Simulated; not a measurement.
Input and command of a calculation (plane waves; scalar-relativistic PAW potentials unless the input names others):

```yaml
crystal:
  lattice:
    - [5.3470902137, 0.0, 0.0]
    - [-2.6735451068, 4.6307159614, 0.0]
    - [0.0, 0.0, 4.4617503871]
  atoms:
    - { symbol: Ca, position: [0.0, 0.0, 0.0] }
    - { symbol: Pd, position: [0.5, 0.0, 0.5] }
    - { symbol: Pd, position: [0.5, 0.5, 0.5] }
    - { symbol: Pd, position: [0.0, 0.5, 0.5] }
    - { symbol: Pd, position: [0.3333333333, 0.6666666667, 0.0] }
    - { symbol: Pd, position: [0.6666666667, 0.3333333333, 0.0] }
basis:
  ecutwfc: 420
kpoints:
  mp_grid: { grid: [12, 12, 8] }
hamiltonian:
  xc: pbe
scf:
  occupations: { method: gaussian, width: 0.1 }
  max_iter: 80
output:
  forces: true
  eigenvalues: true
  stress: true
magnetization:
  spin_polarized: true
  initial_magnetization: 1
```

```bash
dft run input.yaml --threads 1 --pin off --max-ram 2560MiB --backend cpu --events-out ev --progress --plain --runs-dir out
```

Abridged log:
```
Basis set: ecut = 420 eV, 2181 PW (Γ), exchange–correlation on 72×72×60 points (8 copies of the dense FFT grid, shifted against one another)
Bands: 61, of which v1, the nominal top of the filled ones, is band 50 counted from 1 (49 counted from 0)
Symmetry: 24 space group operations
k-points: 95 of 1152
SCF iter   1: F=—  HF=-36707.852188 eV  |F-HF|=—  |Δ(HF+E_count)|=         —  Δρ=1.92e-1 (↑1.92e-1 ↓1.86e-1) dr2=3.63e2  dr2_m=2.50e-2  M=0.945 μB ∫|m|=0.949 μB  β_m=0.30  ethr=3.10e-3  ⟨swp⟩=9.1  Hψ=55988  notcnv=0
spin=Collinear: Kerker preconditioning applied to the charge; magnetization (m = ρ↑ − ρ↓) channel mixes plain (no charge-response kernel on spin).
SCF iter   2: F=—  HF=-36684.449599 eV  |F-HF|=—  |Δ(HF+E_count)|=    2.34e1  Δρ=3.33e-2 (↑3.33e-2 ↓2.73e-2) dr2=3.78e0  dr2_m=5.36e-2  M=0.238 μB ∫|m|=0.272 μB  β_m=0.30  ethr=3.10e-3  ⟨swp⟩=4.0  Hψ=26766  notcnv=0  defer=386
SCF iter   3: F=—  HF=-36683.770991 eV  |F-HF|=—  |Δ(HF+E_count)|=   6.79e-1  Δρ=2.20e-2 (↑2.20e-2 ↓1.90e-2) dr2=1.59e0  dr2_m=2.90e-2  M=0.215 μB ∫|m|=0.250 μB  β_m=0.30  ethr=3.10e-3  ⟨swp⟩=2.0  Hψ=14973  notcnv=0  defer=436
SCF iter   4: F=—  HF=-36683.342724 eV  |F-HF|=—  |Δ(HF+E_count)|=   4.28e-1  Δρ=9.12e-3 (↑7.67e-3 ↓9.12e-3) dr2=1.98e-1  dr2_m=1.49e-2  M=0.210 μB ∫|m|=0.244 μB  β_m=0.30  ethr=1.59e-3  ⟨swp⟩=2.9  Hψ=19093  notcnv=0  defer=436
SCF iter   5: F=—  HF=-36683.327462 eV  |F-HF|=—  |Δ(HF+E_count)|=   1.53e-2  Δρ=5.32e-3 (↑3.45e-3 ↓5.32e-3) dr2=4.48e-2  dr2_m=8.84e-3  M=0.185 μB ∫|m|=0.217 μB  β_m=0.30  ethr=1.98e-4  ⟨swp⟩=2.1  Hψ=18980  notcnv=0  defer=418
SCF iter   6: F=—  HF=-36683.323229 eV  |F-HF|=—  |Δ(HF+E_count)|=   4.23e-3  Δρ=3.26e-3 (↑3.26e-3 ↓2.60e-3) dr2=1.55e-2  dr2_m=5.52e-3  M=0.161 μB ∫|m|=0.191 μB  β_m=0.30  ethr=4.48e-5  ⟨swp⟩=2.6  Hψ=20848  notcnv=0  defer=412
Mixer restart at iter 6: flushing history
spin-set hold released at iteration 6 (site moments contracting): the magnetisation degrees of freedom join the quasi-Newton model from the next iteration; the mixer history was flushed
SCF iter   7: F=—  HF=-36683.323438 eV  |F-HF|=—  |Δ(HF+E_count)|=   2.10e-4  Δρ=2.35e-3 (↑2.35e-3 ↓2.16e-3) dr2=9.00e-3  dr2_m=3.53e-3  M=0.142 μB ∫|m|=0.170 μB  β_m=0.65  ethr=1.55e-5  ⟨swp⟩=1.0  Hψ=12430  notcnv=0  defer=410
SCF iter   8: F=—  HF=-36683.324701 eV  |F-HF|=—  |Δ(HF+E_count)|=   1.26e-3  Δρ=9.76e-4 (↑9.76e-4 ↓5.67e-4) dr2=2.52e-3  dr2_m=4.68e-4  M=0.073 μB ∫|m|=0.092 μB  β_m=0.75  ethr=9.00e-6  ⟨swp⟩=2.0  Hψ=17949  notcnv=0  defer=410
SCF iter   9: F=—  HF=-36683.324600 eV  |F-HF|=—  |Δ(HF+E_count)|=   1.02e-4  Δρ=4.14e-4 (↑3.58e-4 ↓4.14e-4) dr2=4.76e-4  dr2_m=1.06e-4  M=0.037 μB ∫|m|=0.048 μB  β_m=0.88  ethr=2.52e-6  ⟨swp⟩=1.6  Hψ=12974  notcnv=0  defer=410
SCF iter  10: F=—  HF=-36683.324646 eV  |F-HF|=—  |Δ(HF+E_count)|=   4.59e-5  Δρ=3.29e-4 (↑3.07e-4 ↓3.29e-4) dr2=5.27e-4  dr2_m=7.52e-6  M=0.010 μB ∫|m|=0.013 μB  β_m=0.71  ethr=4.76e-7  ⟨swp⟩=2.2  Hψ=16224  notcnv=0  defer=410
SCF iter  11: F=—  HF=-36683.324590 eV  |F-HF|=—  |Δ(HF+E_count)|=   5.59e-5  Δρ=8.80e-5 (↑8.40e-5 ↓8.80e-5) dr2=3.95e-5  dr2_m=2.35e-6  M=0.005 μB ∫|m|=0.007 μB  β_m=0.85  ethr=4.76e-7  ⟨swp⟩=2.0  Hψ=14514  notcnv=0  defer=410
SCF iter  12: F=—  HF=-36683.324581 eV  |F-HF|=—  |Δ(HF+E_count)|=   8.56e-6  Δρ=3.05e-5 (↑2.79e-5 ↓3.05e-5) dr2=5.15e-6  dr2_m=3.24e-7  M=0.002 μB ∫|m|=0.003 μB  β_m=0.93  ethr=3.95e-8  ⟨swp⟩=2.4  Hψ=15378  notcnv=0  defer=410
SCF iter  13: F=—  HF=-36683.324582 eV  |F-HF|=—  |Δ(HF+E_count)|=   6.72e-7  Δρ=6.76e-6 (↑6.76e-6 ↓6.70e-6) dr2=4.04e-7  dr2_m=4.39e-9  M=0.000 μB ∫|m|=0.000 μB  β_m=0.96  ethr=5.15e-9  ⟨swp⟩=2.0  Hψ=16042  notcnv=0  defer=410
SCF iter  14: F=-36683.324582 eV  HF=-36683.324582 eV  |F-HF|=1.49e-8  |Δ(HF+E_count)|=   1.74e-8  Δρ=2.55e-6 (↑2.55e-6 ↓2.42e-6) dr2=5.09e-8  dr2_m=5.59e-11  M= 0.000 μB ∫|m|=0.000 μB  ethr=1.00e-10  ⟨swp⟩=10.7  Hψ=41856  notcnv=0
SCF 1 converged in 14 iterations: F = -36683.324582 eV  dr2 = 5.09e-8
WARN: the starting moments were not kept: the SCF closed with an absolute magnetisation of 8.6e-6 μB, where they sum to 1 μB in size (6 sites). That is at most 0.1 of that sum. Measured as dr2_m measures the in/out step, that magnetisation stands 1.0e-11 eV from none, at or under the dr2_threshold of 1.0e-7 eV: it is no larger than a step whose dr2_m would equal this threshold. The system may hold no moment; this SCF shows only that its start led to no more than that. To try another start: raise the starting moments (crystal.atoms[].spin, magnetization.per_species, magnetization.initial_magnet ...
SCF converged after 14 iterations
Magnetization:  0.0000 μB (50.0000 up, 50.0000 down)
Absolute magnetization: 0.0000 μB (∫|ρ↑−ρ↓|, with the PAW one-centre terms)
Spin contamination: 0.0000 ħ² per cell (⟨S²⟩ above its minimum at these occupations)
Per-site moments (μB) at R_I (Å): [(1.49384214e-7, 1.27344688), (3.88709679e-7, 1.10283735), (3.88709678e-7, 1.10283735), (3.88709678e-7, 1.10283735), (-1.27760457e-6, 1.11904024), (-1.27760457e-6, 1.11904024)]
Free energy (F): -36683.324582 eV
Harris-Foulkes:  -36683.324582 eV  (|F-HF|=1.49e-8)
Internal energy: -36683.293096 eV  (E = F + TS)
E sigma→0 (E₀):  -36683.308839 eV
Entropy (-TS):   -0.031485 eV (-5.248 meV/atom)
Fermi energy:    14.753329 eV
--- Forces (eV/Å), atoms counted from 1 ---
  atom   1  Ca     0.00000000     0.00000000     0.00000000
  atom   2  Pd     0.00000000     0.00000000     0.00000000
  atom   3  Pd     0.00000000     0.00000000     0.00000000
  atom   4  Pd     0.00000000     0.00000000     0.00000000
  atom   5  Pd     0.00000000     0.00000000     0.00000000
  atom   6  Pd     0.00000000     0.00000000     0.00000000
--- Stress (GPa, compression-positive) ---
       -0.001804       0.000000       0.000000
        0.000000      -0.001804       0.000000
        0.000000       0.000000       0.001004
  P = ⅓ Tr σ = -0.0009 GPa (-0.009 kbar)
```

Apart from outputs, empty bands and the relaxation, which only the reference makes, the input differs from a reference run on usual settings in magnetization: not typed → {"spin_polarized": true, "initial_magnetization": 1}; scf.max_iter: not typed → 80. The reference, at the same geometry, ended its own course with pressure 0.00 GPa, largest force 0.000 eV/Å, no gap on the mesh. This run converged in 14 SCF iterations with an energy at zero smearing within 0.01 meV/atom of the reference's, pressure 0.00 GPa, largest force 0.000 eV/Å, no gap on the mesh.

The run took 100 s on 1 thread of Arm Neoverse V2 (shared host), peak memory 0.95 GiB.